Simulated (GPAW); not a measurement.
The system is HfRu.

```xyz
2
Lattice="3.2330 0.0000 0.0000 0.0000 3.2330 0.0000 0.0000 0.0000 3.2330" Properties=species:S:1:pos:R:3 pbc="T T T"
Hf    0.0000    0.0000    0.0000
Ru    1.6165    1.6165    1.6165
```

```yaml
Program: GPAW 26.7.0
Task: single point
Functional: PBE
Potentials_or_basis: GPAW PAW data sets (gpaw-data 1.2.1)
Cutoff: 600 eV
Basis: pw
k_mesh: 8 × 8 × 8
Occupations: fermi-dirac, width 0.05 eV
Spin: no spin polarisation
```

On this cell: pressure 2.8 GPa; largest force zero by symmetry; band gap on the k mesh none (metal or under the smearing width).

The same run follows on a disturbed copy (atoms moved at random, drawn with an rms of 0.05 Å):

```xyz
2
Lattice="3.2330 0.0000 0.0000 0.0000 3.2330 0.0000 0.0000 0.0000 3.2330" Properties=species:S:1:pos:R:3 pbc="T T T"
Hf   -0.0171   -0.0347    0.0443
Ru    1.5897    1.6250    1.6150
```

Task: What does the disturbed cell give?

Result: The energy (extrapolated to zero smearing) moves by +6.9 meV/atom; pressure 3.1 GPa; largest force 0.433 eV/Å; band gap on the k mesh none (metal or under the smearing width).

Forces on the atoms (eV/Å):
```
Hf  -0.066  0.294 -0.311
Ru   0.066 -0.294  0.311
```

Stress tensor (GPa, compression positive):
```
 3.10 -0.03  0.03
-0.03  3.04 -0.13
 0.03 -0.13  3.03
```

Time and hardware: of two timed runs behind this (PBE single point; inputs of 2 atoms), the shorter took 21 s of wall time and the longer 2.2 min, on one thread of Arm Neoverse V1. The hosts were shared with other jobs, which can slow a run.
